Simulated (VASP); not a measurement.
The system is InAs.

```
In As
1.0
     4.31140    0.00000    0.00000
    -2.15570    3.73378    0.00000
     0.00000    0.00000    7.08879
In As
2 2
Direct
  0.33333 0.66667 0.00059
  0.66667 0.33333 0.50059
  0.33333 0.66667 0.37491
  0.66667 0.33333 0.87491
```

Measurements of this composition are mostly on another form, of space group No. 216.

| Item | Value |
| --- | --- |
| Program | VASP 6.6.1 |
| Task | relaxation of cell and atoms |
| Functional | vdW-DF2 |
| Potentials or basis | VASP PAW PBE potentials, release 64 (In_d, As) |
| Cutoff | 600 eV |
| k mesh | 7 × 7 × 4 |
| Occupations | fermi-dirac, width 0.05 eV |
| Spin | no spin polarisation |

At the start: pressure 6.5 GPa; volume 28.53 Å³/atom.

Question: Where does the relaxation end?

Answer: Over 5 steps the energy falls by 70.7 meV/atom and the volume is 32.45 Å³/atom (+13.7 %); space group P6_3mc (No. 186, to 0.05 Å).

The path:
| step | energy change (eV) | largest force (eV/Å) | pressure (GPa) | volume (Å³) |
| --- | --- | --- | --- | --- |
| 1 | 0.0000 | 0.0351 | 6.55 | 114.11 |
| 2 | -0.2644 | 0.0117 | -1.20 | 134.47 |
| 3 | -0.2826 | 0.0025 | 0.04 | 129.67 |
| 4 | -0.2826 | 0.0032 | -0.05 | 130.00 |
| 5 | -0.2826 | 0.0032 | 0.00 | 129.80 |

Final structure:
```
CELL_PARAMETERS angstrom
4.49743 0.00000 0.00000
-2.24872 3.89489 0.00000
0.00000 0.00000 7.40999
ATOMIC_POSITIONS crystal
In 0.33333 0.66667 0.00076
In 0.66667 0.33333 0.50076
As 0.33333 0.66667 0.37474
As 0.66667 0.33333 0.87474
```

Caveat: the PAW data sets were made with another functional, which shifts forces and pressure a little.

The vdW-DF2 cell relaxation behind this (4 atoms in its input) needed 10 min (wall time) on one MPI rank of Intel Xeon Platinum 8488C (Sapphire Rapids). Command: `mpirun -np 1 vasp_std > vasp.out`. The host was shared, so the time is rough.
